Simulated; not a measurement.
# Fitting the LDA energy curve of NdSb

Symmetry: Fm-3m, No. 225, cubic system. The conventional cell has a = 6.338 Å, b = 6.338 Å, c = 6.338 Å, α = 90.00°, β = 90.00°, γ = 90.00°. Nd (site symmetry m-3m) has 6 Sb at 3.17 Å as nearest neighbours. Sb (site symmetry m-3m) has 6 Nd at 3.17 Å as nearest neighbours.

The cell was scaled at fixed shape and fractions and run with an electronic-structure code, all-electron LAPW, scalar-relativistic; LDA, k mesh 7 × 7 × 7 on the cell of 2 atoms, fermi-dirac occupations of 0.05 eV, collinear spin, ferromagnetic start, no spin-orbit coupling. Energies are those that the program minimises, any entropy of the smearing included. For a metal such a mesh isn't converged to the digits shown. The magnetic state is the one that the start led to, which needn't be the lowest. Plain semilocal runs treat an open f shell poorly.

```tsv
V (Å³/atom)	energy over the lowest row (meV/atom)
29.9154	0.55
30.5519	0.00
31.1884	3.70
31.8249	?
32.4614	22.11
33.0979	36.12
33.7344	52.96
```

Task: Fit the third-order Birch-Murnaghan form, give V0, B0 and B′, and predict the energy left open.

Result: With y = (V0/V)^(2/3), E = E0 + (9 V0 B0/16) [(y - 1)³ B′ + (y - 1)² (6 - 4y)]. Least squares through the rows shown give V0 = 30.3083 Å³/atom, E0 = -0.31 meV, B0 = 52.54 GPa (1 eV/Å³ = 160.218 GPa) and B′ = 3.91, with a largest miss of 0.01 meV. At V = 31.8249 the form with these constants gives 11.18 meV; the run gave 11.20 meV an atom.

Timing: the LDA equation of state behind this (2 atoms in its input) took 2.5 min (wall time) on 2 threads of AMD EPYC 7R13 (Zen 3). The host was shared with other jobs. The program was a development build.
